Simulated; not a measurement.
# CrO2 (P4_2/mnm): a series of runs

The runs below take CrO2 through single point, with PBEsol.

Everything below comes from runs of the program. Logs are shortened: lines on timing, memory, paths and dates and some standing lists are left out, and cuts for length are marked.

**1. The structure**

Symmetry: P4_2/mnm, No. 136, tetragonal system. The conventional cell has a = 4.421 Å, b = 4.421 Å, c = 2.917 Å, α = 90.00°, β = 90.00°, γ = 90.00°. Around Cr (site symmetry mmm) lie 6 O at 1.88 to 1.92 Å. O (site symmetry m2m) is surrounded by 3 Cr at 1.88 to 1.92 Å.

**2. Single point, PBEsol**

Contents of input.yaml:

```yaml
crystal:
  lattice:
    - [4.421, 0.0, 0.0]
    - [0.0, 4.421, 0.0]
    - [0.0, 0.0, 2.917]
  atoms:
    - { symbol: Cr, position: [0.5, 0.5, 0.5] }
    - { symbol: Cr, position: [0.0, 0.0, 0.0] }
    - { symbol: O, position: [0.801, 0.199, 0.5] }
    - { symbol: O, position: [0.699, 0.699, 0.0] }
    - { symbol: O, position: [0.199, 0.801, 0.5] }
    - { symbol: O, position: [0.301, 0.301, 0.0] }
hamiltonian:
  xc: pbesol
  pseudopotentials: { kind: paw }
kpoints:
  mp_grid: { grid: [6, 6, 9] }
scf:
  occupations: { method: fermi_dirac, width: 0.05 }
output:
  forces: true
  stress: true
  eigenvalues: true
```

Potentials or basis: built-in PAW.

Launch:

```bash
$ dft run input.yaml --threads 2 --pin off --max-ram 5632MiB --backend cpu --events-out ev --progress --plain --runs-dir out
```

The log of the run:

```text
Warning: RAYON_NUM_THREADS=2 ignored (pool sized by the plan → 2); use --threads N
Engine: dft, x86_64-unknown-linux-gnu
Pseudopotentials: kind: paw
Pseudopotential: Cr, paw, valence charge 14, recommended cutoff 420 eV (normal), Cr.paw
Pseudopotential: O, paw, valence charge 6, recommended cutoff 420 eV (normal), O.paw
Functional definition: PBEsol
  exchange = pbesol_x
  correlation = pbesol_c
Crystal: 6 atoms, lattice volume = 57.013 Å³
Basis set: ecut = 420 eV, 1121 PW (Γ), exchange–correlation on 60×60×40 points (8 copies of the dense FFT grid, shifted against one another)
Bands: 32, of which v1, the nominal top of the filled ones, is band 26 counted from 1 (25 counted from 0)
Symmetry: 16 space group operations
Space group: P42/mnm (ITA 136), of the structure as read, at distance tolerance 3.8e-5 Å
k-points: 50 of 324
Non-local potential: Cr, projectors of the file, l = 0: 3, l = 1: 2, l = 2: 3, l = 3: 1
Non-local potential: O, projectors of the file, l = 0: 2, l = 1: 2, l = 2: 1
PAW form: soft (Blöchl's): semilocal exchange-correlation on the pseudo side does not see the compensation charge
PAW frozen core: Cr, regenerated for the run's functional, and the local potential with it (the file was generated under x = pbe(κ = 0.804, μ = 0.2195149727645171), c = pbe(β = 0.06672455060314922))
PAW frozen core: O, regenerated for the run's functional, and the local potential with it (the file was generated under x = pbe(κ = 0.804, μ = 0.2195149727645171), c = pbe(β = 0.06672455060314922))
PAW one-centre angular grid: Cr, 590 points (default); XC on 64 Gauss nodes
PAW one-centre angular grid: O, 110 points (default); XC on 64 Gauss nodes
Initial density: superposition of atomic densities (neutral atoms: chi_scale 0, normalization atom), corrected by the library's trained network
Initial wavefunctions: pseudopotential atomic-orbital guess
Functional: x = pbesol(κ = 0.804, μ = 0.12345679012345678), c = pbesol(β = 0.046)
SCF iter   1: F=—  HF=-8942.271299 eV  |F-HF|=—  |Δ(HF+E_count)|=         —  Δρ=1.73e-2  dr2=1.03e-1  ethr=1.77e-3  ⟨swp⟩=6.1  Hψ=5916  notcnv=0
preconditioner: auto → LDOS  [metal: Δε(μ)=0.007 eV  Ē_g=8.552 eV  σ=0.050 eV  W_gap=0.03  n_scr=18 (ndim 8)  ℏωp=29.5 eV  f_vac=0.021  D(μ)=7.72/eV (n_scr^D=112)  β→1.0]
SCF iter   2: F=—  HF=-8942.256469 eV  |F-HF|=—  |Δ(HF+E_count)|=   1.48e-2  Δρ=1.30e-2  dr2=4.10e-2  ethr=1.99e-4  ⟨swp⟩=2.0  Hψ=3500  notcnv=0
SCF iter   3: F=—  HF=-8942.239271 eV  |F-HF|=—  |Δ(HF+E_count)|=   1.72e-2  Δρ=1.93e-3  dr2=7.49e-4  ethr=7.88e-5  ⟨swp⟩=2.0  Hψ=3092  notcnv=0
SCF iter   4: F=—  HF=-8942.239084 eV  |F-HF|=—  |Δ(HF+E_count)|=   1.87e-4  Δρ=5.45e-4  dr2=1.27e-4  ethr=1.44e-6  ⟨swp⟩=2.1  Hψ=2764  notcnv=0
SCF iter   5: F=—  HF=-8942.239073 eV  |F-HF|=—  |Δ(HF+E_count)|=   1.10e-5  Δρ=2.23e-4  dr2=2.27e-5  ethr=2.44e-7  ⟨swp⟩=2.5  Hψ=2521  notcnv=0
SCF iter   6: F=—  HF=-8942.238956 eV  |F-HF|=—  |Δ(HF+E_count)|=   1.16e-4  Δρ=1.01e-4  dr2=3.29e-6  ethr=4.37e-8  ⟨swp⟩=2.3  Hψ=2200  notcnv=0
SCF iter   7: F=—  HF=-8942.238955 eV  |F-HF|=—  |Δ(HF+E_count)|=   8.62e-7  Δρ=2.51e-5  dr2=3.47e-7  ethr=6.32e-9  ⟨swp⟩=1.7  Hψ=1728  notcnv=0
SCF iter   8: F=-8942.238955 eV  HF=-8942.238955 eV  |F-HF|=4.80e-10  |Δ(HF+E_count)|=   2.43e-8  Δρ=2.44e-6  dr2=9.15e-10  ethr=1.92e-10  ⟨swp⟩=4.0  Hψ=5060  notcnv=0
the search or the solves at the SCF's close seem to have found levels that the self-consistency loop had missed (the run counts 2). By its estimate they hold under 1e-12 electrons; where the run keeps them, the occupations were computed again with them
SCF 1 converged in 8 iterations: F = -8942.238955 eV  dr2 = 9.15e-10
SCF converged after 8 iterations
Free energy (F): -8942.238955 eV
Harris-Foulkes:  -8942.238955 eV  (|F-HF|=4.80e-10)
Internal energy: -8942.169679 eV  (E = F + TS)
E sigma→0 (E₀):  -8942.204317 eV
Entropy (-TS):   -0.069277 eV (-11.546 meV/atom)
Fermi energy:    10.930522 eV
--- Per-component energies (eV) ---
  E_band       = -510.565960
  E_kinetic    = 1371.700480
  E_local      = -4399.731930  (includes V_loc(G=0)·N_el)
  E_nonlocal   = 347.542624
  E_hartree    = 1750.052776
  E_xc         = -564.654909
  E_vxc        = -723.983021  (∫ρ·V_xc dr)
  E_paw        = -2935.408212  (= ΣΔE_a)
  E_vpaw       = -606.210513  (= ΣTr[D̂ρ^β])
  E_aug_tail   = 0.010793  (compensation charges beyond the density's cutoff)
  E_ewald      = -4512.142452
  E_core_change = 0.461151  (= ΣΔE_core)
  E_smearing   = -0.069277  (= −TS)
  E_closure    = -0.000000  (closes the sum)
  Σ components = -8942.238955   (vs F -8942.238955, Δ=0.00e0)
--- Forces (eV/Å), atoms counted from 1 ---
  atom   1  Cr     0.00000000     0.00000000     0.00000000
  atom   2  Cr    -0.00000000    -0.00000000     0.00000000
  atom   3  O     -0.15074218     0.15074218     0.00000000
  atom   4  O      0.15074218     0.15074218     0.00000000
  atom   5  O      0.15074218    -0.15074218     0.00000000
  atom   6  O     -0.15074218    -0.15074218     0.00000000
  max |Σ_I F_I| component: 2.78e-17 eV/Å
--- Stress (GPa, compression-positive) ---
       -5.879247       0.000000       0.000000
        0.000000      -5.879247       0.000000
        0.000000       0.000000     -29.118088
  P = ⅓ Tr σ = -13.6255 GPa (-136.255 kbar)
--- Band table (eV; the first three rows and the last of 50) ---
  k-point 0: bands = ["-61.5743", "-61.5682", "-33.0448", "-33.0284", "-33.0152", "-33.0152", "-32.9490", "-32.9490", "-9.2122", "-7.4880", "-7.0555", "-7.0555", "3.0337", "3.7836", "4.1843", "5.3960", "5.3960", "6.6198", "6.6198", "7.0520", "8.8239", "9.2182", "9.2182", "9.7058", "10.1496", "10.3794", "10.5244", "10.5321", "10.5321", "12.5626", "12.7323", "14.6491"]
  k-point 1: bands = ["-61.5724", "-61.5667", "-33.0647", "-33.0494", "-33.0118", "-33.0118", "-32.9472", "-32.9472", "-9.0946", "-7.4512", "-7.0830", "-7.0830", "3.1945", "3.8880", "4.3287", "5.2362", "5.2362", "6.6595", "6.8874", "6.8874", "8.2100", "8.8075", "8.8075", "9.6150", "10.4722", "10.4763", "10.4978", "10.8598", "10.8598", "12.6582", "12.7495", "14.4468"]
  k-point 2: bands = ["-61.5677", "-61.5630", "-33.1147", "-33.1025", "-33.0032", "-33.0032", "-32.9426", "-32.9426", "-8.7696", "-7.3787", "-7.1532", "-7.1532", "3.6277", "4.1512", "4.7528", "5.0631", "5.0631", "5.8623", "7.1366", "7.3326", "7.3326", "8.0416", "8.0416", "9.1574", "10.5357", "10.6232", "10.9354", "11.3909", "11.3909", "12.4407", "13.1389", "14.0859"]
  k-point 49: bands = ["-61.5574", "-61.5574", "-33.2043", "-33.2043", "-32.9884", "-32.9884", "-32.9340", "-32.9340", "-7.5169", "-7.5169", "-7.4265", "-7.4265", "4.1014", "4.1014", "4.2111", "4.2111", "5.6436", "5.6436", "6.5091", "6.5091", "7.9896", "7.9896", "8.8567", "8.8567", "11.0872", "11.0872", "11.1636", "11.1636", "11.4287", "11.4287", "13.8447", "13.8447"]
```

Wall time 4.9 s (2 threads of Intel Xeon Platinum 8259CL at 2.50GHz (Skylake/Cascade Lake), shared host); peak memory 0.43 GiB.

Results:

```yaml
Free_energy: -8942.2390 eV
Pressure: -13.6 GPa
Largest_force: 0.213 eV/Å
Band_gap_on_the_k_mesh: none (metal or under the smearing width)
```

Forces on the atoms (eV/Å):
```
Cr   0.000  0.000  0.000
Cr   0.000  0.000  0.000
O   -0.151  0.151  0.000
O    0.151  0.151  0.000
O    0.151 -0.151  0.000
O   -0.151 -0.151  0.000
```

Stress tensor (GPa, compression positive):
```
 -5.88   0.00   0.00
  0.00  -5.88   0.00
  0.00   0.00 -29.12
```

Caveat: the pressure holds a Pulay correction of +1.0 GPa for the finite cutoff; the run has no spin polarisation; semilocal functionals often make such compounds metallic where correlation or magnetic order opens a gap, which also shifts bond lengths; the PAW data sets come from PBE, with cores solved anew for the run's functional, which leaves a small shift of forces and pressure.

**3. Single point, PBEsol, collinear spin, ferromagnetic start**

Edit input.yaml of step 2 so:

```diff
@@ -6,4 +6,4 @@
   atoms:
-    - { symbol: Cr, position: [0.5, 0.5, 0.5] }
-    - { symbol: Cr, position: [0.0, 0.0, 0.0] }
+    - { symbol: Cr, position: [0.5, 0.5, 0.5], spin: 3.0 }
+    - { symbol: Cr, position: [0.0, 0.0, 0.0], spin: 3.0 }
     - { symbol: O, position: [0.801, 0.199, 0.5] }
@@ -15,2 +15,4 @@
   pseudopotentials: { kind: paw }
+magnetization:
+  spin_polarized: true
 kpoints:
```

Potentials or basis: built-in PAW.

Launch:

```bash
$ dft run input.yaml --threads 2 --pin off --max-ram 5632MiB --backend cpu --events-out ev --progress --plain --runs-dir out
```

Wall time 11 s (2 threads of Intel Xeon Platinum 8259CL at 2.50GHz (Skylake/Cascade Lake), shared host); peak memory 0.51 GiB.

The run converged. Its results:

```
Free energy            : -8943.3208 eV
Pressure               : -6.4 GPa
Largest force          : 0.342 eV/Å
Band gap on the k mesh : none (metal or under the smearing width)
Net moment             : 4.00 μB per cell
Absolute moment        : 4.59 μB per cell
Site moments           : Cr +1.71; O -0.06 μB
```

Forces in eV/Å, atoms in the order of the input:
```
Cr   0.000  0.000  0.000
Cr   0.000  0.000  0.000
O    0.242 -0.242  0.000
O   -0.242 -0.242  0.000
O   -0.242  0.242  0.000
O    0.242  0.242  0.000
```

Stress tensor (GPa, compression positive):
```
-5.55  0.00  0.00
 0.00 -5.55  0.00
 0.00  0.00 -8.00
```

Levels at points of the mesh, in eV from the Fermi level:
Spin up:
```
             k point  band 24  band 25  band 26  band 27  band 28  band 29  band 30  band 31  band 32  band 33
  (0.00, 0.00, 0.00)    -1.30    -1.29    -1.18    -1.14    -1.14    -0.70     1.12     1.21     3.65     3.65
 (0.00, -0.50, 0.00)    -1.68    -0.81    -0.81    -0.28    -0.28     0.32     0.32     3.31     3.31     3.31
(-0.50, -0.50, 0.00)    -2.26    -1.51    -1.51    -1.12    -1.12     0.89     0.89     2.73     2.73     3.62
```
Spin down:
```csv
k point,band 22,band 23,band 24,band 25,band 26,band 27
"(0.00, 0.00, 0.00)",-1.43,-1.43,-0.95,0.81,0.82,1.09
"(0.00, -0.50, 0.00)",-2.98,-1.77,-1.77,1.46,1.46,1.74
"(-0.50, -0.50, 0.00)",-2.61,-2.31,-2.31,0.83,0.83,1.12
```

Caveat: the pressure holds a Pulay correction of +1.0 GPa for the finite cutoff; semilocal functionals often make such compounds metallic where correlation or magnetic order opens a gap, which also shifts bond lengths; only a ferromagnetic start was run, and an antiferromagnetic order may lie lower in energy; the PAW data sets come from PBE, with cores solved anew for the run's functional, which leaves a small shift of forces and pressure. With open d or f shells a metallic result of PBEsol can be an artefact of self-interaction; +U or a hybrid may open a gap.
